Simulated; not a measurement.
**Relaxing Co3N**

Theory: DFT PBE, scalar-relativistic, plane waves, PAW.

The start is a database structure of Co3N, space group P6_322 (No. 182).

The final relaxation ran on this input, with the default PAW datasets:

```yaml
crystal:
  lattice:
    - [4.5416723588, 0.0, 0.0]
    - [-2.2708361794, 3.9332036383, 0.0]
    - [0.0, 0.0, 4.2755360601]
  atoms:
    - { symbol: Co, position: [0.0, 0.67634588, 0.5], spin: 0.98 }
    - { symbol: Co, position: [0.32365412, 0.32365412, 0.5], spin: 0.98 }
    - { symbol: Co, position: [0.0, 0.32365412, 0.0], spin: 0.98 }
    - { symbol: Co, position: [0.67634588, 0.0, 0.5], spin: 0.98 }
    - { symbol: Co, position: [0.67634588, 0.67634588, 0.0], spin: 0.98 }
    - { symbol: Co, position: [0.32365412, 0.0, 0.0], spin: 0.98 }
    - { symbol: "N", position: [0.66666667, 0.33333333, 0.75] }
    - { symbol: "N", position: [0.33333333, 0.66666667, 0.25] }
basis:
  ecutwfc: 420
kpoints:
  mp_grid: { grid: [12, 12, 10] }
hamiltonian:
  xc: pbe
scf:
  occupations: { method: gaussian, width: 0.1 }
output:
  forces: true
  stress: true
  eigenvalues: true
  populations: true
magnetization:
  spin_polarized: true
relax:
  adjacent_minimum: "off"
  f_tol: 0.01
  max_steps: 80
  cell: { stress_tol: 0.05 }
```

Launched as:

```bash
dft run input.yaml --threads 1 --pin off --max-ram 2560MiB --backend cpu --events-out ev --progress --plain --runs-dir out
```

It took 23 min on 1 thread of Arm Neoverse V2 (shared host), peak memory 1.1 GiB.

The program printed at the end:

```
--- Stress (GPa, compression-positive) ---
        0.002662       0.000000       0.000000
        0.000000       0.002662       0.000000
        0.000000       0.000000       0.005489
  P = ⅓ Tr σ = 0.0036 GPa (0.036 kbar)
  k-point 0 ↑: bands = ["-77.7872", "-77.7608", "-77.7529", "-77.7529", "-77.7511", "-77.7511", "-41.3320", "-41.2366", "-41.2366", "-41.2268", "-41.2268", "-41.2075", "-41.0939", "-41.0414", "-41.0088", "-41.0088", "-40.9983", "-40.9983", "-40.9808", "-40.8938", "-40.8938", "-40.8758", "-40.8758", "-40.8599", "0.1934", "1.4696", "9.7963", "10.6390", "10.6390", "10.8563", "10.8563", "11.4826", "11.9330", "14.2343", "14.3018", "14.3018", "14.5643", "14.7774", "14.7774", "15.0579", "15.3285", "15.5300", "15.5588", "15.5588", "15.6298", "15.6298", "16.0543", "16.0543", "16.1924", "16.1924", "16.6603", "16.7838", "16.7838", "16.9355", "17.0141", "17.0141", "17.8649", "17.8649", "18.6001", "18.8695", "18.9764", "18.9764", "19.4000", "19.6082", "23.8532", "23.8583", "23.8583", "25.1195", "26.0243", "26.0243", "28.5552"]
  k-point 1 ↑: bands = ["-77.7866", "-77.7614", "-77.7530", "-77.7528", "-77.7512", "-77.7510", "-41.3287", "-41.2512", "-41.2421", "-41.2216", "-41.2121", "-41.2103", "-41.0926", "-41.0427", "-41.0157", "-41.0068", "-41.0025", "-40.9914", "-40.9782", "-40.8993", "-40.8862", "-40.8813", "-40.8700", "-40.8632", "0.2255", "1.4402", "9.8009", "10.4518", "10.6472", "10.8402", "11.0601", "11.2444", "12.1944", "14.2537", "14.2633", "14.4045", "14.5884", "14.7866", "14.7889", "15.0479", "15.3099", "15.4729", "15.4966", "15.5190", "15.5254", "15.7026", "16.1077", "16.1084", "16.1362", "16.3260", "16.6321", "16.7425", "16.8180", "16.8624", "17.0060", "17.0225", "17.7502", "17.9662", "18.6706", "18.6728", "18.6761", "19.2473", "19.3756", "19.8900", "23.3614", "23.9773", "24.1947", "25.0122", "25.3992", "26.2747", "28.7012"]
  k-point 2 ↑: bands = ["-77.7846", "-77.7632", "-77.7530", "-77.7525", "-77.7515", "-77.7510", "-41.3192", "-41.2642", "-41.2566", "-41.2184", "-41.2078", "-41.1995", "-41.0889", "-41.0464", "-41.0225", "-41.0157", "-40.9971", "-40.9867", "-40.9704", "-40.9020", "-40.8862", "-40.8774", "-40.8726", "-40.8644", "0.3187", "1.3540", "9.8198", "10.2961", "10.4552", "10.8978", "11.0348", "11.2343", "12.6126", "14.2939", "14.3015", "14.5560", "14.6558", "14.8040", "14.8200", "15.0258", "15.2574", "15.3158", "15.3725", "15.4447", "15.4471", "15.6867", "16.1446", "16.2255", "16.2400", "16.5039", "16.5289", "16.6817", "16.7104", "16.8346", "16.9887", "17.0282", "17.5993", "18.1093", "18.3337", "18.4730", "18.8496", "19.3336", "19.4734", "20.2810", "22.8114", "24.3239", "24.3562", "24.6112", "24.9006", "26.0314", "28.3647"]
  k-point 113 ↓: bands = ["-76.5706", "-76.5706", "-76.5685", "-76.5685", "-76.5677", "-76.5677", "-40.3265", "-40.3265", "-40.2374", "-40.2374", "-40.2363", "-40.2363", "-39.8355", "-39.8355", "-39.7734", "-39.7734", "-39.7569", "-39.7569", "-39.6641", "-39.6641", "-39.6109", "-39.6109", "-39.6022", "-39.6022", "0.9315", "0.9315", "10.0783", "10.0783", "10.5106", "10.5106", "11.3456", "11.3456", "14.6046", "14.6046", "14.6560", "14.6560", "15.3638", "15.3638", "15.3906", "15.3906", "15.6656", "15.6656", "16.7535", "16.7535", "16.9857", "16.9857", "17.1258", "17.1258", "17.5468", "17.5468", "17.6067", "17.6067", "17.7706", "17.7706", "18.1087", "18.1087", "18.2813", "18.2813", "18.4240", "18.4240", "20.1179", "20.1179", "21.3848", "21.3848", "22.5692", "22.5692", "24.2041", "24.2041", "28.9443", "28.9443", "28.9762"]
--- Relaxed structure (6 steps of the walk, 6 accepted, 2 SCFs on fresh bases) ---
  F+E_penalty+E_count = -31524.25040983 eV   max|allowed force component| = 7.015e-5 eV/Å   (the final SCF, on the basis selected at the relaxed cell)
  cell:  # Å, volume = 77.1569 Å³
    - [4.538573, 0.000000, 0.000000]
    - [-2.269286, 3.930519, 0.000000]
    - [0.000000, 0.000000, 4.325192]
  atoms:
    - { symbol: Co, position: [0.000000, 0.673370, 0.500000] }
    - { symbol: Co, position: [0.326630, 0.326630, 0.500000] }
    - { symbol: Co, position: [0.000000, 0.326630, 0.000000] }
    - { symbol: Co, position: [0.673370, 0.000000, 0.500000] }
    - { symbol: Co, position: [0.673370, 0.673370, 0.000000] }
    - { symbol: Co, position: [0.326630, 0.000000, 0.000000] }
    - { symbol: N, position: [0.666667, 0.333333, 0.750000] }
    - { symbol: N, position: [0.333333, 0.666667, 0.250000] }
--- Löwdin populations: 8 sites ---
  site symbol q [e]    m [muB]
     0     Co     16.5616     0.9756
     1     Co     16.5616     0.9756
     2     Co     16.5616     0.9756
     3     Co     16.5616     0.9756
     4     Co     16.5616     0.9756
     5     Co     16.5616     0.9756
     6      N      5.7393    -0.0022
     7      N      5.7393    -0.0022
  spilling = 0.010282 (of n_electrons = 112.000000)
```

Absolute energies hang on the potentials; compare differences alone.

The result has space group P6_322 (No. 182). Around Co lie 2 N at 1.87 Å; N has 6 Co at 1.87 Å.

Against the elements it lies at 0.09 eV/atom. Energies over the elements count from the elements' standard structures at the same level (N₂ as a molecule), with no empirical corrections.

The k mesh leaves about 4 meV/atom of noise in metals.

A structure relaxed within its symmetry needn't be a true minimum.